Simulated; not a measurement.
**ZnS with Rb replacing Zn — gradients around a point defect**

Defect: Rb replacing Zn, cell charge -1, 24 atoms; a supercell of ZnS (space group P6_3mc) built from a structure deposited in the COD, with the ions relaxed around the defect (PBE).

```yaml
crystal:
  lattice:
    - [5.73405, 3.31056, 0.00000]
    - [-5.73405, 3.31056, 0.00000]
    - [0.00000, 0.00000, 12.52000]
  atoms:
    - { symbol: Zn, position: [0.98406, 0.98406, 0.00121] }
    - { symbol: Zn, position: [0.33333, 0.68261, 0.00121] }
    - { symbol: Zn, position: [0.68261, 0.33333, 0.00121] }
    - { symbol: Zn, position: [0.00368, 0.00368, 0.50443] }
    - { symbol: Zn, position: [0.33333, 0.66298, 0.50443] }
    - { symbol: Zn, position: [0.66298, 0.33333, 0.50443] }
    - { symbol: Rb, position: [0.33333, 0.33333, 0.21015] }
    - { symbol: Zn, position: [0.66667, 0.00000, 0.26169] }
    - { symbol: Zn, position: [0.00000, 0.66667, 0.26169] }
    - { symbol: Zn, position: [0.33333, 0.00652, 0.75117] }
    - { symbol: Zn, position: [0.66015, 0.66015, 0.75117] }
    - { symbol: Zn, position: [0.00652, 0.33333, 0.75117] }
    - { symbol: S, position: [0.89177, 0.89177, 0.17576] }
    - { symbol: S, position: [0.33333, 0.77490, 0.17576] }
    - { symbol: S, position: [0.77490, 0.33333, 0.17576] }
    - { symbol: S, position: [0.99437, 0.99437, 0.69054] }
    - { symbol: S, position: [0.33333, 0.67230, 0.69054] }
    - { symbol: S, position: [0.67230, 0.33333, 0.69054] }
    - { symbol: S, position: [0.33333, 0.33333, 0.45114] }
    - { symbol: S, position: [0.66667, 0.00000, 0.44562] }
    - { symbol: S, position: [0.00000, 0.66667, 0.44562] }
    - { symbol: S, position: [0.33333, 0.01331, 0.93492] }
    - { symbol: S, position: [0.65335, 0.65335, 0.93492] }
    - { symbol: S, position: [0.01331, 0.33333, 0.93492] }
```

Atom numbers follow the list; atoms alike are taken as one site, whose name carries the number of the first.

The defect sits at fractional position (0.3333, 0.3333, 0.2102).

All values are calculated (DFT, PBE, plane waves and PAW, scalar-relativistic, 420 eV cutoff, Γ-centred 3×3×2 k-points, Fermi–Dirac smearing 0.01 eV, cell charge -1), not measured.

V_zz is the principal component of the electric field gradient with the largest magnitude, η = (V_xx − V_yy)/V_zz and C_Q = eQV_zz/h.

Moments used: Q(85Rb) = 276.0 mb; Q(33S) = -69.40 mb; Q(67Zn) = 122.0 mb.

The last gradient column comes from a run on the pure host: its own cell of 8 atoms at the same lattice, PBE, 10×10×3 k-points, ions relaxed with PBE. Small differences can come from the two k-meshes.

Question: List the sites by distance from the defect with their parameters.

Answer: The run is not spin-polarised.

```csv
site,atoms alike,distance (Å),V_zz (10²¹ V/m²),η,C_Q (MHz),V_zz (η) in the pure host
Rb,1,0.00,6.68,0.00,44.6,Zn -0.007 (0.00)
S13,3,2.96,-11.67,0.89,19.6,0.11 (0.00)
S19,1,3.02,-9.61,0.00,16.1,0.18 (0.00)
Zn1,3,3.49,-3.30,0.71,-9.72,0.15 (0.00)
Zn8,2,3.88,1.10,0.00,3.26,-0.007 (0.00)
S22,3,4.05,-1.98,0.09,3.33,0.18 (0.00)
Zn10,3,6.14,-1.26,0.88,-3.71,-0.007 (0.00)
S16,3,6.42,-1.21,0.57,2.03,0.11 (0.00)
```

The nearest sites are listed, then the nearest (where missing) and the farthest of each element: 8 of 10 sites, with |V_zz| up to 1.93 on the others.

Against the pure host, among the host's own atoms, the gradient tensor moves most on S13 at 2.96 Å, by 11.63 along its most changed direction (V_zz from 0.11 to -11.67, now along another axis); on S16, the farthest listed (6.42 Å), it moves by 1.32. On S13 and S22 the largest value lies along another axis than in the host, so the two V_zz can't be compared directly. On S19 and S16 the defect's part outweighs the host's, and V_zz turns sign along the same axis.

The impurity has 4 S at 2.96–3.02 Å. It stands 0.5 Å off the host's site.

The defect repeats with the cell of 24 atoms, so it feels its images. Zn8 and S16 lie about as near to a second image as to the first, so V_zz and η there (zeros too) aren't those beside a lone defect. The relaxation keeps the site symmetry 3m of the start, so the impurity can move only along its axis; a start off the site could end lower. A uniform background compensates the cell's charge. Without spin–orbit coupling (the program notes it for Rb) the gradients can shift by some per cent, and by up to a factor of two as the program warns. The cell keeps the host's lattice, and with the defect in it the PBE pressure is 5 GPa (in a charged cell this depends on the convention for the mean potential). Where η is near 1 the sign of V_zz means little.

Of two timed runs behind this (inputs of 8 to 24 atoms), the shorter took 65 s of wall time and the longer 6.9 min, on one thread of Arm Neoverse N1 or Arm Neoverse V2. Launch command: `dft run input.yaml --threads 1 --pin off --max-ram 3072MiB --backend cpu --events-out ev --progress --plain --runs-dir out`. The machines were shared, and the program was a development build.
